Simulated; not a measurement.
# SnS (F-43m): a run that goes wrong, beside a sound one

A flawed run on SnS and a sound one for comparison.

Everything below comes from runs of the program. Logs are shortened: lines on timing, memory, paths and dates and some standing lists are left out, and cuts for length are marked.

### 1 The structure

Symmetry: F-43m, No. 216, cubic system. The conventional cell has a = 6.530 Å, b = 6.530 Å, c = 6.530 Å, α = 90.00°, β = 90.00°, γ = 90.00°. Sn (site symmetry -43m) has 4 S at 2.83 Å as nearest neighbours. S (site symmetry -43m) has 4 Sn at 2.83 Å as nearest neighbours.

Measurements of this composition are mostly on another form, of space group No. 62.

### 2 A run with an altered input

File input.yaml:

```yaml
crystal:
  lattice:
    - [0.0, 3.265142, 3.265142]
    - [3.265142, 0.0, 3.265142]
    - [3.265142, 3.265142, 0.0]
  atoms:
    - { symbol: Sn, position: [0.0, 0.0, 0.0] }
    - { symbol: S, position: [0.25, 0.25, 0.25] }
hamiltonian:
  xc: pbe
  pseudopotentials: { kind: nc }
kpoints:
  mp_grid: { grid: [7, 7, 7] }
  band_path:
    path:
      - [[0.0, 0.0, 0.0], [0.5, 0.0, 0.5], [0.5, 0.25, 0.75], [0.375, 0.375, 0.75], [0.0, 0.0, 0.0], [0.5, 0.5, 0.5], [0.625, 0.25, 0.625], [0.5, 0.25, 0.75], [0.5, 0.5, 0.5], [0.375, 0.375, 0.75]]
      - [[0.625, 0.25, 0.625], [0.5, 0.0, 0.5]]
    npoints: 14
scf:
  occupations: { method: fermi_dirac, width: 0.05 }
  n_extra_bands: 6
  max_iter: 60
output:
  forces: true
  stress: true
  eigenvalues: true
  fatbands: false
magnetization:
  spin_polarized: true
  spin_orbit: true
```

Potentials or basis: as the typed override names.

Launch:

```console
dft run input.yaml --threads 2 --pin off --max-ram 5632MiB --backend cpu --events-out ev --progress --plain --runs-dir out
```

The log of the run:

```text
Error: 2 input errors — fix all and re-run
  1. inconsistent input (magnetization.spin_orbit, magnetization.noncollinear): true requires noncollinear: true — spin–orbit coupling acts on 2-spinor wavefunctions; set both flags
  2. inconsistent input (magnetization.spin_orbit, hamiltonian.pseudopotentials.kind): true requires a fully-relativistic hamiltonian.pseudopotentials.kind (nc_fr or paw_fr), or kind: all_electron without datasets and paw, which then solves Dirac's equation on LAPW. paw_fr resolves this project's PAW files (source: dft) by j as it reads them
```

It took 0.03 s on 2 threads of Arm Neoverse V1, shared host; peak memory 0.031 GiB.

The input was rejected before any iteration. The input was made wrong on purpose: spin-orbit coupling on scalar files (magnetization = spin_polarized True, spin_orbit True; hamiltonian.pseudopotentials = kind nc).

### 3 Band structure, PBE

Changes to input.yaml since step 2:

```diff
@@ -10,3 +10,3 @@
   xc: pbe
-  pseudopotentials: { kind: nc }
+  pseudopotentials: { kind: paw }
 kpoints:
@@ -21,3 +21,2 @@
   n_extra_bands: 6
-  max_iter: 60
 output:
@@ -26,5 +25,2 @@
   eigenvalues: true
-  fatbands: false
-magnetization:
-  spin_polarized: true
-  spin_orbit: true
+  fatbands: true
```

Potentials or basis: built-in PAW.

Launch:

```console
dft run input.yaml --threads 2 --pin off --max-ram 5632MiB --backend cpu --events-out ev --progress --plain --runs-dir out
```

Run time: 7.2 s. Hardware: 2 threads of Arm Neoverse V1, shared host; peak memory 0.34 GiB.

It converged, with:

| Quantity | Value |
| --- | --- |
| Free energy | -6926.6285 eV |
| Pressure | -0.1 GPa |
| Band gap on the k mesh | 0.40 eV, indirect (least direct gap 0.81 eV) |
| Band gap along the path | 0.18 eV, indirect (least direct gap 0.74 eV) |

Levels at the corners of the path, in eV from the valence-band top:
```
point  band 6  band 7  band 8  band 9  band 10  band 11  band 12  band 13  band 14  band 15
    Γ  -12.98   -5.00   -2.38   -2.38    -2.38     1.81     1.81     1.81     5.44     7.73
    X  -12.24   -7.32   -3.53   -3.53    -0.57     0.18     4.46     4.46     5.54     7.93
    W  -12.24   -7.28   -3.81   -3.74     0.00     1.98     2.13     4.26     5.36     8.00
    K  -12.26   -7.27   -3.97   -3.33    -0.44     1.31     3.56     3.81     5.37     8.00
    Γ  -12.98   -5.00   -2.38   -2.38    -2.38     1.81     1.81     1.81     5.44     7.73
    L  -12.44   -7.05   -2.86   -2.86    -2.04     2.50     2.50     3.18     6.88     7.97
    U  -12.26   -7.27   -3.97   -3.33    -0.44     1.31     3.56     3.81     5.37     8.00
    W  -12.24   -7.28   -3.81   -3.74     0.00     1.98     2.13     4.26     5.36     8.00
    L  -12.44   -7.05   -2.86   -2.86    -2.04     2.50     2.50     3.18     6.88     7.97
    K  -12.26   -7.27   -3.97   -3.33    -0.44     1.31     3.56     3.81     5.37     8.00
    U  -12.26   -7.27   -3.97   -3.33    -0.44     1.31     3.56     3.81     5.37     8.00
    X  -12.24   -7.32   -3.53   -3.53    -0.57     0.18     4.46     4.46     5.54     7.93
```

Caveat: the k mesh misses the band edges, so the gap on the mesh is wider than the one along the path; spin-orbit coupling is left out, which moves the levels of the heavy elements.
